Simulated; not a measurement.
# Ga: a single-point run

Aim: a sound single-point run of Ga. The structure is shown as the input types it.

Computed with an electronic-structure code (DFT, PBE, PAW with the program's default frozen-core files, scalar-relativistic, unless a step's input says otherwise).

3 further runs of the same task are left out: 3 that didn't finish. Runs told in other sessions of the task aren't counted.

## (1) The structure to begin with

It takes space group P-1 (No. 2, triclinic). The conventional cell has a = 2.900 Å, b = 3.170 Å, c = 4.289 Å, α = 88.53°, β = 71.38°, γ = 88.86°. Around Ga (site symmetry 1) lie 8 Ga at 2.66 to 2.90 Å.

Structure file:

```
Ga
1.0
     1.49065   -4.07950    0.02615
     1.40935    4.05050   -0.05515
    -0.03170   -0.03170    3.17000
Ga
2
Cartesian
  1.4719 -3.0061 0.8078
  1.3964 2.9454 2.3332
```

## (2) The run

The input, input.yaml:

```yaml
crystal:
  lattice:
    - [1.49065, -4.0795, 0.02615]
    - [1.40935, 4.0505, -0.05515]
    - [-0.0317, -0.0317, 3.17]
  atoms:
    - { symbol: Ga, position: [0.867, 0.133, 0.25] }
    - { symbol: Ga, position: [0.133, 0.867, 0.75] }
kpoints:
  mp_grid: { grid: [15, 15, 13] }
scf:
  occupations: { method: fermi_dirac, width: 0.05 }
  max_iter: 100
hamiltonian:
  xc: pbe
  pseudopotentials: { kind: paw }
output:
  forces: true
  stress: true
  eigenvalues: true
  efg: { contact_densities: true }
basis:
  ecutwfc: "50 eV"
```

Run with:

```
$ dft run input.yaml --threads 1 --pin off --max-ram 2048MiB --backend cpu --events-out ev --progress --plain --runs-dir out
```

**Question.** How will this run end, and is anything wrong with its input?

The run converged and reported no error, with warnings (cutoff below recommended). It gives a pressure of -1271 GPa and a largest force of 11.4 eV/Å, which is large.

The suspect setting: basis.ecutwfc is 50 eV. The basis cutoff is far too low: the plane waves can't represent the orbitals near the cores. The potentials' recommended cutoff is 420 eV.

To check: delete basis.ecutwfc (the default then holds).

Cost: of two timed runs behind this (inputs of 2 atoms), the shorter took 9.9 s of wall time and the longer 49 s, on one thread of Arm Neoverse V2. The hosts were shared with other jobs. The program was a development build.
